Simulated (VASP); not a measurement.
The system is KNbO3.

```
Nb K O
1.0
     4.02918    0.00000    0.00000
     0.00000    4.02918    0.00000
     0.00000    0.00000    4.02918
Nb K O
1 1 3
Direct
  0.50000 0.50000 0.50000
  0.00000 0.00000 0.00000
  0.50000 0.50000 0.00000
  0.50000 0.00000 0.50000
  0.00000 0.50000 0.50000
```

Measurements of this composition are mostly on another form, of space group No. 38.

Base run:

```yaml
Program: VASP 6.6.1
Functional: PBE
Potentials_or_basis: VASP PAW PBE potentials, release 64 (Nb_pv, K_pv, O)
Cutoff: 900 eV
k_mesh: 5 × 5 × 5
Occupations: fermi-dirac, width 0.05 eV
Spin: no spin polarisation
```

Its results: band gap on the k mesh 1.56 eV, indirect (least direct gap 2.01 eV).

Problem. The run is repeated on the same cell with these changes: potentials or basis from VASP PAW PBE potentials, release 64 (Nb_pv, K_pv, O) to VASP PAW PBE potentials, release 64 (Nb_sv_GW, K_sv_GW, O_GW); further incar settings from ALGO = Fast; EDIFF = 1e-07; NBANDS = 26 to ALGO = Fast; EDIFF = 1e-07; NBANDS = 28; valence electrons from 36 to 40. What comes out?

Solution. Band gap on the k mesh 1.62 eV, indirect (least direct gap 2.17 eV).

Caveats: the mesh misses the band edges, which the band path finds closer together.

Of two timed runs behind this (PBE band structure; inputs of 5 atoms), the shorter took 5.3 min of wall time and the longer 8.6 min, on one MPI rank of Intel Xeon Platinum 8259CL (Skylake/Cascade Lake). Launch command: `mpirun -np 1 vasp_std > vasp.out`. The hosts were shared, so the times are rough.
